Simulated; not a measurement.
# Ti (hcp): from the first guess to the electronic structure

Task: find the zero-pressure cell of Ti (hcp) and describe its electrons.

Method: DFT r²SCAN, scalar-relativistic, plane waves, PAW (the target; the first runs use scalar-relativistic PBE).

**What was measured.**

From “Impact of oxygen ordering on titanium lattice parameters”, 2024, arxiv:2402.07147, for a bulk crystal of Ti at 298 K: lattice constant a 2.9536 ± 0.0001 Å; lattice constant c 4.685 ± 0.0001 Å.

The results are compared with them further down.

### Step 1. The starting structure

Symmetry: P6_3/mmc, No. 194, hexagonal system. The conventional cell has a = 2.950 Å, b = 2.950 Å, c = 4.685 Å, α = 90.00°, β = 90.00°, γ = 120.00°. Around Ti (site symmetry -6m2) lie 12 Ti at 2.90 to 2.95 Å.

Coordinates:

```xyz
2
Lattice="2.9500 0.0000 0.0000 -1.4750 2.5548 0.0000 0.0000 0.0000 4.6846" Properties=species:S:1:pos:R:3 pbc="T T T"
Ti    0.0000    1.7032    3.5134
Ti    1.4750    0.8516    1.1711
```

### Step 2. Relaxing cell and atoms (PBE, 8×8×4 mesh)

File input.yaml:

```yaml
crystal:
  lattice:
    - [2.95, 0.0, 0.0]
    - [-1.475, 2.5547749412, 0.0]
    - [0.0, 0.0, 4.6846]
  atoms:
    - { symbol: Ti, position: [0.3333333333, 0.6666666667, 0.75] }
    - { symbol: Ti, position: [0.6666666667, 0.3333333333, 0.25] }
basis:
  ecutwfc: 420
  ecutrho_ratio: 4
kpoints:
  mp_grid: { grid: [8, 8, 4] }
hamiltonian:
  xc: pbe
scf:
  occupations: { method: gaussian, width: 0.05 }
output:
  forces: true
  stress: true
  eigenvalues: true
relax:
  f_tol: 0.03
  max_steps: 60
  cell: { stress_tol: 0.3 }
```

What it wrote:

```text
Warning: RAYON_NUM_THREADS=8 ignored (pool sized by the plan → 8); use --threads N
Engine: dft, x86_64-unknown-linux-gnu
Pseudopotentials: kind: paw
Pseudopotential: Ti, paw, valence charge 12, recommended cutoff 420 eV (normal), Ti.paw
Functional definition: PBE
  parameter kappa = 0.804
  parameter beta = 0.06672455060314922
  exchange = pbe_x(kappa = kappa, mu = beta*pi^2/3)
  correlation = pbe_c(beta = beta)
Crystal: 2 atoms, lattice volume = 35.306 Å³
Basis set: ecut = 420 eV, 687 PW (Γ), exchange–correlation on 40×40×64 points (8 copies of the dense FFT grid, shifted against one another)
Bands: 16, of which v1, the nominal top of the filled ones, is band 12 counted from 1 (11 counted from 0)
Symmetry: 24 space group operations
Space group: P63/mmc (ITA 194), of the structure as read, at distance tolerance 3.3e-5 Å
k-points: 30 of 256
Non-local potential: Ti, projectors of the file, l = 0: 3, l = 1: 2, l = 2: 3, l = 3: 1
PAW form: soft (Blöchl's): semilocal exchange-correlation on the pseudo side does not see the compensation charge
PAW one-centre angular grid: Ti, 590 points (default); XC on 64 Gauss nodes
Initial density: superposition of atomic densities (neutral atoms: chi_scale 0, normalization atom), corrected by the library's trained network
Initial wavefunctions: pseudopotential atomic-orbital guess
Functional: x = pbe(κ = 0.804, μ = 0.2195149727645171), c = pbe(β = 0.06672455060314922)
SCF iter   1: F=—  HF=-4999.347748 eV  |F-HF|=—  |Δ(HF+E_count)|=         —  Δρ=4.82e-3  dr2=3.61e-3  ethr=1.77e-3  ⟨swp⟩=4.1  Hψ=1943  notcnv=0
preconditioner: auto → none  [insulator: Δε(μ)=0.151 eV  Ē_g=2.803 eV  σ=0.050 eV  W_gap=0.55  n_scr=8 (ndim 8)  ℏωp=17.7 eV  f_vac=0.000  D(μ)=1.61/eV (n_scr^D=22)  ε∞_Penn≈40.8]
SCF iter   2: F=—  HF=-4999.347215 eV  |F-HF|=—  |Δ(HF+E_count)|=   5.33e-4  Δρ=2.02e-3  dr2=3.87e-4  ethr=1.51e-5  ⟨swp⟩=1.6  Hψ=841  notcnv=0
SCF iter   3: F=—  HF=-4999.347511 eV  |F-HF|=—  |Δ(HF+E_count)|=   2.95e-4  Δρ=5.33e-4  dr2=2.84e-5  ethr=1.61e-6  ⟨swp⟩=2.3  Hψ=677  notcnv=0
SCF iter   4: F=—  HF=-4999.347556 eV  |F-HF|=—  |Δ(HF+E_count)|=   4.59e-5  Δρ=7.26e-5  dr2=1.45e-6  ethr=1.19e-7  ⟨swp⟩=2.3  Hψ=659  notcnv=0
iter 5 did not close the SCF: its close was put off for the readings that it lacked (scf_convergence_deferred on its scf_iter line)
SCF iter   5: F=-4999.347556 eV  HF=-4999.347556 eV  |F-HF|=2.95e-9  |Δ(HF+E_count)|=   3.99e-7  Δρ=5.51e-6  dr2=3.08e-9  ethr=6.03e-9  ⟨swp⟩=3.0  Hψ=844  notcnv=0
SCF iter   6: F=-4999.347556 eV  HF=-4999.347556 eV  |F-HF|=2.00e-11  |Δ(HF+E_count)|=   3.31e-9  Δρ=5.13e-7  dr2=5.52e-11  ethr=1.28e-11  ⟨swp⟩=1.7  Hψ=1276  notcnv=0
SCF 1 converged in 6 iterations: F = -4999.347556 eV  dr2 = 5.52e-11
relax step   1: F+E_penalty+E_count = -4999.34755609 eV  Δ(F+E_penalty+E_count) = +0.000e0 eV  max|allowed force component| = 1.943e-16 eV/Å  Δτ_max = 0.0000 Å  P = -1.834 GPa  Ω = 35.306 Å³  (6 SCF iters, dr2 threshold 1.00e-7 eV, accepted)
Crystal: 2 atoms, lattice volume = 34.008 Å³
Initial density: handed on by an earlier stage of this run
Initial wavefunctions: those handed on with the density
iter 1 solved again at ethr=2.64e-6 eV; its pass at ethr=3.10e-3 eV (dr2=6.34e-4 eV) is discarded
SCF iter   1: F=—  HF=-4999.346820 eV  |F-HF|=—  |Δ(HF+E_count)|=         —  Δρ=1.36e-3  dr2=6.11e-4  ethr=2.64e-6  ⟨swp⟩=1.9  Hψ=3131  notcnv=0
preconditioner: auto → none  [insulator: Δε(μ)=0.066 eV  Ē_g=2.887 eV  σ=0.050 eV  W_gap=0.58  n_scr=8 (ndim 8)  ℏωp=18.0 eV  f_vac=0.000  D(μ)=1.15/eV (n_scr^D=2)  ε∞_Penn≈39.9]
SCF iter   2: F=—  HF=-4999.346742 eV  |F-HF|=—  |Δ(HF+E_count)|=   7.80e-5  Δρ=5.19e-4  dr2=4.67e-5  ethr=2.54e-6  ⟨swp⟩=2.5  Hψ=696  notcnv=0
SCF iter   3: F=—  HF=-4999.346755 eV  |F-HF|=—  |Δ(HF+E_count)|=   1.32e-5  Δρ=1.55e-4  dr2=4.11e-6  ethr=1.95e-7  ⟨swp⟩=2.1  Hψ=556  notcnv=0
iter 4 did not close the SCF: its close was put off for the readings that it lacked (scf_convergence_deferred on its scf_iter line)
SCF iter   4: F=-4999.346761 eV  HF=-4999.346761 eV  |F-HF|=7.34e-9  |Δ(HF+E_count)|=   5.75e-6  Δρ=1.76e-5  dr2=7.98e-8  ethr=1.71e-8  ⟨swp⟩=2.0  Hψ=586  notcnv=0
iter 5 did not close the SCF: its close was put off for the readings that it lacked (scf_convergence_deferred on its scf_iter line)
SCF iter   5: F=-4999.346761 eV  HF=-4999.346761 eV  |F-HF|=7.28e-11  |Δ(HF+E_count)|=   2.20e-8  Δρ=9.40e-7  dr2=1.37e-10  ethr=3.33e-10  ⟨swp⟩=2.0  Hψ=594  notcnv=0
SCF iter   6: F=-4999.346761 eV  HF=-4999.346761 eV  |F-HF|=1.82e-12  |Δ(HF+E_count)|=    0.00e0  Δρ=1.73e-7  dr2=3.86e-12  ethr=1.00e-12  ⟨swp⟩=1.0  Hψ=1426  notcnv=0
SCF 2 converged in 6 iterations: F = -4999.346761 eV  dr2 = 3.86e-12
relax step   2: F+E_penalty+E_count = -4999.34676073 eV  Δ(F+E_penalty+E_count) = +7.954e-4 eV  max|allowed force component| = 4.626e-16 eV/Å  Δτ_max = 0.0000 Å  P = +2.368 GPa  Ω = 34.008 Å³  energy of the carried Pulay correction = +1.140e-4 eV  (6 SCF iters, dr2 threshold 2.00e-7 eV, rejected (line search))
Crystal: 2 atoms, lattice volume = 34.795 Å³
iter 1 solved again at ethr=9.62e-7 eV; its pass at ethr=3.10e-3 eV (dr2=2.31e-4 eV) is discarded
SCF iter   1: F=—  HF=-4999.351581 eV  |F-HF|=—  |Δ(HF+E_count)|=         —  Δρ=8.79e-4  dr2=2.80e-4  ethr=9.62e-7  ⟨swp⟩=2.0  Hψ=3291  notcnv=0
preconditioner: auto → none  [metal: Δε(μ)=0.050 eV  Ē_g=2.819 eV  σ=0.050 eV  W_gap=0.48  n_scr=8 (ndim 8)  ℏωp=17.8 eV  f_vac=0.000  D(μ)=1.36/eV (n_scr^D=8)]
SCF iter   2: F=—  HF=-4999.351539 eV  |F-HF|=—  |Δ(HF+E_count)|=   4.25e-5  Δρ=3.13e-4  dr2=1.70e-5  ethr=9.62e-7  ⟨swp⟩=3.0  Hψ=830  notcnv=0
SCF iter   3: F=—  HF=-4999.351554 eV  |F-HF|=—  |Δ(HF+E_count)|=   1.50e-5  Δρ=1.01e-4  dr2=1.78e-6  ethr=7.07e-8  ⟨swp⟩=2.1  Hψ=555  notcnv=0
SCF iter   4: F=—  HF=-4999.351554 eV  |F-HF|=—  |Δ(HF+E_count)|=   2.86e-7  Δρ=1.02e-5  dr2=2.80e-8  ethr=7.42e-9  ⟨swp⟩=2.0  Hψ=583  notcnv=0
iter 5 did not close the SCF: its close was put off for the readings that it lacked (scf_convergence_deferred on its scf_iter line)
SCF iter   5: F=-4999.351554 eV  HF=-4999.351554 eV  |F-HF|=1.45e-10  |Δ(HF+E_count)|=   4.68e-9  Δρ=1.11e-6  dr2=2.24e-10  ethr=1.17e-10  ⟨swp⟩=2.0  Hψ=593  notcnv=0
SCF iter   6: F=-4999.351554 eV  HF=-4999.351554 eV  |F-HF|=9.09e-13  |Δ(HF+E_count)|=  1.03e-10  Δρ=1.70e-7  dr2=2.37e-12  ethr=1.00e-12  ⟨swp⟩=1.4  Hψ=1455  notcnv=0
SCF 3 converged in 6 iterations: F = -4999.351554 eV  dr2 = 2.37e-12
relax step   3: F+E_penalty+E_count = -4999.35155385 eV  Δ(F+E_penalty+E_count) = -3.998e-3 eV  max|allowed force component| = 7.401e-17 eV/Å  Δτ_max = 0.0000 Å  P = -0.292 GPa  Ω = 34.795 Å³  energy of the carried Pulay correction = +4.466e-5 eV  (6 SCF iters, accepted)
Crystal: 2 atoms, lattice volume = 34.677 Å³
iter 1 solved again at ethr=3.01e-8 eV; its pass at ethr=3.10e-3 eV (dr2=7.22e-6 eV) is discarded
SCF iter   1: F=—  HF=-4999.351855 eV  |F-HF|=—  |Δ(HF+E_count)|=         —  Δρ=2.10e-4  dr2=9.90e-6  ethr=3.01e-8  ⟨swp⟩=2.3  Hψ=3196  notcnv=0
preconditioner: auto → none  [insulator: Δε(μ)=0.073 eV  Ē_g=2.834 eV  σ=0.050 eV  W_gap=0.59  n_scr=8 (ndim 8)  ℏωp=17.8 eV  f_vac=0.000  D(μ)=1.16/eV (n_scr^D=2)  ε∞_Penn≈40.6]
SCF iter   2: F=—  HF=-4999.351850 eV  |F-HF|=—  |Δ(HF+E_count)|=   5.19e-6  Δρ=9.68e-5  dr2=1.36e-6  ethr=3.01e-8  ⟨swp⟩=2.1  Hψ=609  notcnv=0
iter 3 did not close the SCF: its close was put off for the readings that it lacked (scf_convergence_deferred on its scf_iter line)
SCF iter   3: F=-4999.351850 eV  HF=-4999.351850 eV  |F-HF|=3.34e-8  |Δ(HF+E_count)|=   4.16e-7  Δρ=2.00e-5  dr2=7.22e-8  ethr=5.65e-9  ⟨swp⟩=2.0  Hψ=595  notcnv=0
iter 4 did not close the SCF: its close was put off for the readings that it lacked (scf_convergence_deferred on its scf_iter line)
SCF iter   4: F=-4999.351850 eV  HF=-4999.351850 eV  |F-HF|=1.49e-9  |Δ(HF+E_count)|=   6.53e-9  Δρ=4.35e-6  dr2=2.70e-9  ethr=3.01e-10  ⟨swp⟩=2.0  Hψ=784  notcnv=0
iter 5 did not close the SCF: its close was put off for the readings that it lacked (scf_convergence_deferred on its scf_iter line)
SCF iter   5: F=-4999.351850 eV  HF=-4999.351850 eV  |F-HF|=1.82e-12  |Δ(HF+E_count)|=   1.92e-9  Δρ=5.51e-7  dr2=5.92e-11  ethr=1.13e-11  ⟨swp⟩=2.1  Hψ=606  notcnv=0
SCF iter   6: F=-4999.351850 eV  HF=-4999.351850 eV  |F-HF|=9.09e-13  |Δ(HF+E_count)|=  1.09e-11  Δρ=4.26e-8  dr2=2.76e-13  ethr=1.00e-12  ⟨swp⟩=1.0  Hψ=1080  notcnv=0
SCF 4 converged in 6 iterations: F = -4999.351850 eV  dr2 = 2.76e-13
relax step   4: F+E_penalty+E_count = -4999.35185016 eV  Δ(F+E_penalty+E_count) = -2.963e-4 eV  max|allowed force component| = 1.018e-16 eV/Å  Δτ_max = 0.0000 Å  P = +0.085 GPa  Ω = 34.677 Å³  energy of the carried Pulay correction = +5.554e-5 eV  (6 SCF iters, dr2 threshold 2.00e-7 eV, accepted)
Initial wavefunctions: pseudopotential atomic-orbital guess (no wavefunctions were taken with the density)
iter 1 solved again at ethr=1.98e-9 eV; its pass at ethr=3.10e-3 eV (dr2=4.76e-7 eV) is discarded
SCF iter   1: F=—  HF=-4999.351788 eV  |F-HF|=—  |Δ(HF+E_count)|=         —  Δρ=2.09e-5  dr2=1.97e-8  ethr=1.98e-9  ⟨swp⟩=3.0  Hψ=3350  notcnv=0
preconditioner: auto → none  [insulator: Δε(μ)=0.073 eV  Ē_g=2.833 eV  σ=0.050 eV  W_gap=0.59  n_scr=8 (ndim 8)  ℏωp=17.8 eV  f_vac=0.000  D(μ)=1.16/eV (n_scr^D=2)  ε∞_Penn≈40.6]
SCF iter   2: F=—  HF=-4999.351783 eV  |F-HF|=—  |Δ(HF+E_count)|=   4.56e-6  Δρ=1.02e-5  dr2=4.94e-9  ethr=8.19e-11  ⟨swp⟩=2.1  Hψ=759  notcnv=0
iter 3 did not close the SCF: its close was put off for the readings that it lacked (scf_convergence_deferred on its scf_iter line)
SCF iter   3: F=-4999.351783 eV  HF=-4999.351783 eV  |F-HF|=2.59e-10  |Δ(HF+E_count)|=   6.45e-9  Δρ=1.81e-6  dr2=6.53e-10  ethr=2.06e-11  ⟨swp⟩=2.9  Hψ=774  notcnv=0
iter 4 did not close the SCF: its close was put off for the readings that it lacked (scf_convergence_deferred on its scf_iter line)
SCF iter   4: F=-4999.351783 eV  HF=-4999.351783 eV  |F-HF|=2.46e-11  |Δ(HF+E_count)|=  1.55e-11  Δρ=5.40e-7  dr2=3.33e-11  ethr=2.72e-12  ⟨swp⟩=2.6  Hψ=813  notcnv=0
iter 5 did not close the SCF: its close was put off for the readings that it lacked (scf_convergence_deferred on its scf_iter line)
SCF iter   5: F=-4999.351783 eV  HF=-4999.351783 eV  |F-HF|=9.09e-13  |Δ(HF+E_count)|=  2.82e-11  Δρ=8.68e-8  dr2=8.21e-13  ethr=1.00e-12  ⟨swp⟩=1.0  Hψ=480  notcnv=0
SCF iter   6: F=-4999.351783 eV  HF=-4999.351783 eV  |F-HF|=1.82e-12  |Δ(HF+E_count)|=    0.00e0  Δρ=1.38e-8  dr2=1.39e-14  ethr=1.00e-12  ⟨swp⟩=1.0  Hψ=1080  notcnv=0
SCF 5 converged in 6 iterations: F = -4999.351783 eV  dr2 = 1.39e-14
relax step   5: F+E_penalty+E_count = -4999.35178305 eV  Δ(F+E_penalty+E_count) = +6.712e-5 eV  max|allowed force component| = 1.295e-16 eV/Å  Δτ_max = 0.0000 Å  P = +0.089 GPa  Ω = 34.677 Å³  stress off target by 1.19e-1 GPa  SCF on the basis re-selected at this cell (its energy is not comparable with the rows above)  (6 SCF iters)
basis re-selected at this cell: Δ(F+E_penalty+E_count) = +6.712e-5 eV, ΔP = +0.004 GPa vs the last step (what re-selecting the basis moved, of the pressure what is left beyond the Pulay correction that the steps carried, after the strain that the cell walked since its last selection, with what the two solves' SCF thresholds leave and, on support functions, any second-order correction that the steps lacked; it is no measure of the basis error at this ecutwfc). This SCF's stress stands 1.19e-1 GPa from its target on what of the cell is left free (relax.cell.stress_tol is 3.00e-1 GPa) and its largest allowed force component is 1.30e-16 eV/Å (relax.f_tol is 3.00e-2 eV/Å): within both
SCF converged after 6 iterations
Free energy (F): -4999.351783 eV
Harris-Foulkes:  -4999.351783 eV  (|F-HF|=1.82e-12)
Internal energy: -4999.350336 eV  (E = F + TS)
E sigma→0 (E₀):  -4999.351059 eV
Entropy (-TS):   -0.001447 eV (-0.724 meV/atom)
Fermi energy:    13.463326 eV
--- Per-component energies (eV) ---
  E_band       = -314.151089
  E_kinetic    = 544.842029
  E_local      = -1624.165346  (includes V_loc(G=0)·N_el)
  E_nonlocal   = 16.105114
  E_hartree    = 667.373891
  E_xc         = -194.979974
  E_vxc        = -243.934500  (∫ρ·V_xc dr)
  E_paw        = -2095.150501  (= ΣΔE_a)
  E_vpaw       = -341.746399  (= ΣTr[D̂ρ^β])
  E_aug_tail   = 0.000230  (compensation charges beyond the density's cutoff)
  E_ewald      = -2313.375779
  E_smearing   = -0.001447  (= −TS)
  E_closure    = 0.000000  (closes the sum)
  Σ components = -4999.351783   (vs F -4999.351783, Δ=0.00e0)
--- Forces (eV/Å), atoms counted from 1 ---
  atom   1  Ti    -0.00000000     0.00000000     0.00000000
  atom   2  Ti    -0.00000000    -0.00000000     0.00000000
  max |Σ_I F_I| component: 1.11e-16 eV/Å
--- Stress (GPa, compression-positive) ---
        0.119393      -0.000000       0.000000
       -0.000000       0.119393       0.000000
        0.000000       0.000000       0.026722
  P = ⅓ Tr σ = 0.0885 GPa (0.885 kbar)
--- Band table (eV; the first three rows and the last of 30) ---
  k-point 0: bands = ["-43.3972", "-43.2546", "-20.0078", "-19.3642", "-19.3642", "-19.2820", "-19.2588", "-19.2588", "7.2204", "10.7285", "14.1824", "14.1824", "14.2370", "14.3482", "14.6953", "14.6953"]
  k-point 1: bands = ["-43.3766", "-43.2757", "-19.9052", "-19.3923", "-19.3488", "-19.3488", "-19.2743", "-19.2743", "7.7421", "10.3994", "13.6014", "14.0228", "14.0228", "14.0677", "14.4393", "14.4393"]
  k-point 2: bands = ["-43.3264", "-43.3264", "-19.6526", "-19.6526", "-19.3116", "-19.3116", "-19.3116", "-19.3116", "9.0924", "9.0924", "13.5252", "13.5252", "14.0781", "14.0781", "14.0781", "14.0781"]
  k-point 29: bands = ["-43.2478", "-43.2478", "-19.8357", "-19.8357", "-19.6006", "-19.6006", "-19.3815", "-19.3815", "11.7453", "11.7453", "12.7400", "12.7400", "13.1759", "13.1759", "15.1375", "15.1375"]
--- Relaxed structure (4 steps of the walk, 3 accepted, 1 SCFs on fresh bases) ---
  F+E_penalty+E_count = -4999.35178305 eV   max|allowed force component| = 1.295e-16 eV/Å   (the final SCF, on the basis selected at the relaxed cell)
  cell:  # Å, volume = 34.6768 Å³
    - [2.941370692367061, 0.0, 0.0]
    - [-1.4706853461835305, 2.547301741536898, 0.0]
    - [0.0, 0.0, 4.628160144361268]
  atoms:
    - { symbol: Ti, position: [0.33333333333333337, 0.6666666666666667, 0.75] }
    - { symbol: Ti, position: [0.6666666666666667, 0.33333333333333337, 0.25] }
```

It took 0.77 s on 8 threads of an x86-64 CPU, shared host; peak memory 0.41 GiB.

Relaxation path:

```tsv
step	energy from step 1 (meV/atom)	largest force component (eV/Å)	pressure (GPa)	volume (Å³/atom)
1	0.0	0.000	-1.83	17.653
2	0.4	0.000	2.37	17.004
3	-2.0	0.000	-0.29	17.398
4	-2.1	0.000	0.08	17.338
5	-2.1	0.000	0.09	17.338
```

Step 1 is the start. Step 2 was tried and not accepted. Step 5 repeats the geometry before it on a plane-wave basis chosen anew for the final cell, which leaves the energy as it was. The run keeps the 24 symmetry operations that it found, so it can't reach a distortion that breaks them.

Read off: volume 17.338 Å³/atom, pressure 0.09 GPa, a metal on this mesh.

### Step 3. First run at r²SCAN

File input.yaml:

```yaml
crystal:
  lattice:
    - [2.9413706924, 0.0, 0.0]
    - [-1.4706853462, 2.5473017415, 0.0]
    - [0.0, 0.0, 4.6281601444]
  atoms:
    - { symbol: Ti, position: [0.3333333333, 0.6666666667, 0.75] }
    - { symbol: Ti, position: [0.6666666667, 0.3333333333, 0.25] }
basis:
  ecutwfc: 500
  ecutrho_ratio: 4
kpoints:
  mp_grid: { grid: [16, 16, 10] }
hamiltonian:
  xc: r2scan
scf:
  occupations: { method: gaussian, width: 0.05 }
output:
  forces: true
  stress: true
  eigenvalues: true
relax:
  f_tol: 0.02
  max_steps: 40
  cell: { stress_tol: 0.2, fix: [volume] }
```

What it wrote (excerpt; [...] marks lines left out):

```text
Warning: RAYON_NUM_THREADS=8 ignored (pool sized by the plan → 8); use --threads N
[...]
[... 1 set-up line as earlier in the session ...]
Pseudopotential: Ti, paw, valence charge 12, recommended cutoff 500 eV (meta_gga), Ti.paw
Functional definition: r2SCAN
[...]
Crystal: 2 atoms, lattice volume = 34.677 Å³
Basis set: ecut = 500 eV, 881 PW (Γ), exchange–correlation on 96×96×144 points (64 copies of the dense FFT grid, shifted against one another)
Bands: 16, of which v1, the nominal top of the filled ones, is band 12 counted from 1 (11 counted from 0)
[... 2 set-up lines as earlier in the session ...]
k-points: 180 of 2560
[...]
SCF iter   1: F=—  HF=-5008.696881 eV  |F-HF|=—  |Δ(HF+E_count)|=         —  Δρ=1.70e-2  dr2=8.92e-2  dr2_τ=1.56e-2  ethr=1.77e-3  ⟨swp⟩=4.2  Hψ=11909  notcnv=0
[...]
--- Stress (GPa, compression-positive) ---
       -0.186445       0.000000       0.000000
       -0.000000      -0.186445      -0.000000
        0.000000      -0.000000      -0.131973
  P = ⅓ Tr σ = -0.1683 GPa (-1.683 kbar)
--- Band table (eV; the first three rows and the last of 180) ---
  k-point 0: bands = ["-45.8205", "-45.6758", "-21.3694", "-20.7039", "-20.7039", "-20.6282", "-20.6002", "-20.6002", "6.7936", "10.5744", "14.0273", "14.2986", "14.2986", "14.4182", "14.8318", "14.8318"]
[...]
--- Relaxed structure (2 steps of the walk, 2 accepted, 1 SCFs on fresh bases) ---
  F+E_penalty+E_count = -5008.74054013 eV   max|allowed force component| = 5.181e-16 eV/Å   (the final SCF, on the basis selected at the relaxed cell)
  cell:  # Å, volume = 34.6768 Å³
    - [2.936406108362336, 0.0, -2.895294990622886e-35]
    - [-1.468203054181168, 2.5430022856695844, 1.447647495311443e-35]
    - [-4.555661384903616e-35, 0.0, 4.6438230414759225]
  atoms:
    - { symbol: Ti, position: [0.33333333333333326, 0.6666666666666665, 0.75] }
    - { symbol: Ti, position: [0.6666666666666666, 0.33333333333333326, 0.25] }
```

Run time: 3 s. Hardware: 8 threads of an x86-64 CPU, shared host; peak memory 0.64 GiB.

The steps of the relaxation:

```tsv
step	energy from step 1 (meV/atom)	largest force component (eV/Å)	pressure (GPa)	volume (Å³/atom)
1	0.0	0.000	-0.19	17.338
2	-0.1	0.000	-0.17	17.338
3	-0.1	0.000	-0.17	17.338
```

Step 1 is the start. Step 3 repeats the geometry before it on a plane-wave basis chosen anew for the final cell, which leaves the energy as it was.

Result: volume 17.338 Å³/atom, pressure -0.17 GPa, metallic.

### Step 4. Next volume: 17.269 Å³/atom, shape and atoms relaxed

input.yaml, as its differences from that of step 3:

```diff
@@ -2,5 +2,5 @@
   lattice:
-    - [2.9413706924, 0.0, 0.0]
-    - [-1.4706853462, 2.5473017415, 0.0]
-    - [0.0, 0.0, 4.6281601444]
+    - [2.9324856683, 0.0, 0.0]
+    - [-1.4662428342, 2.539607085, 0.0]
+    - [0.0, 0.0, 4.6376230033]
   atoms:
@@ -22,4 +22,4 @@
 relax:
-  f_tol: 0.02
+  f_tol: 0.01
   max_steps: 40
-  cell: { stress_tol: 0.2, fix: [volume] }
+  cell: { stress_tol: 0.1, fix: [volume] }
```

What it wrote (excerpt; [...] marks lines left out):

```text
Warning: RAYON_NUM_THREADS=8 ignored (pool sized by the plan → 8); use --threads N
[...]
[... 3 set-up lines as earlier in the session ...]
[...]
Crystal: 2 atoms, lattice volume = 34.538 Å³
Basis set: ecut = 500 eV, 881 PW (Γ), exchange–correlation on 96×96×144 points (64 copies of the dense FFT grid, shifted against one another)
Bands: 16, of which v1, the nominal top of the filled ones, is band 12 counted from 1 (11 counted from 0)
[... 2 set-up lines as earlier in the session ...]
k-points: 180 of 2560
[...]
SCF iter   1: F=—  HF=-5008.695656 eV  |F-HF|=—  |Δ(HF+E_count)|=         —  Δρ=1.69e-2  dr2=8.76e-2  dr2_τ=1.59e-2  ethr=1.77e-3  ⟨swp⟩=4.2  Hψ=11911  notcnv=0
[...]
  atom   2  Ti     0.00000000     0.00000000     0.00000000
[...]
--- Stress (GPa, compression-positive) ---
        0.289238      -0.000000       0.000000
       -0.000000       0.289238       0.000000
        0.000000       0.000000       0.327059
  P = ⅓ Tr σ = 0.3018 GPa (3.018 kbar)
--- Band table (eV; the first three rows and the last of 180) ---
  k-point 0: bands = ["-45.7490", "-45.6019", "-21.3030", "-20.6292", "-20.6292", "-20.5522", "-20.5242", "-20.5242", "6.8485", "10.6278", "14.1023", "14.3647", "14.3647", "14.4855", "14.9012", "14.9012"]
[...]
--- Relaxed structure (1 steps of the walk, 1 accepted, 1 SCFs on fresh bases) ---
  F+E_penalty+E_count = -5008.74048406 eV   max|allowed force component| = 1.850e-17 eV/Å   (the final SCF, on the basis selected at the relaxed cell)
  cell:  # Å, volume = 34.5381 Å³
    - [2.932485668310631, 2.8867466763827868e-11, 0.0]
    - [-1.4662428341803155, 2.53960708497636, 0.0]
    - [0.0, 0.0, 4.6376230033]
  atoms:
    - { symbol: Ti, position: [0.3333333333333333, 0.6666666666666667, 0.75] }
    - { symbol: Ti, position: [0.6666666666666665, 0.3333333333333333, 0.25] }
```

It took 1.6 s on 8 threads of an x86-64 CPU, shared host; peak memory 0.62 GiB.

How the relaxation went:

```tsv
step	energy from step 1 (meV/atom)	largest force component (eV/Å)	pressure (GPa)	volume (Å³/atom)
1	0.0	0.000	0.30	17.269
2	0.0	0.000	0.30	17.269
```

Step 1 is the start. Step 2 repeats the geometry before it on a plane-wave basis chosen anew for the final cell, which leaves the energy as it was. The run keeps the 24 symmetry operations that it found, so it can't reach a distortion that breaks them.

Result: volume 17.269 Å³/atom, pressure 0.30 GPa, metallic.

(Part 1 of 2 ends here.)
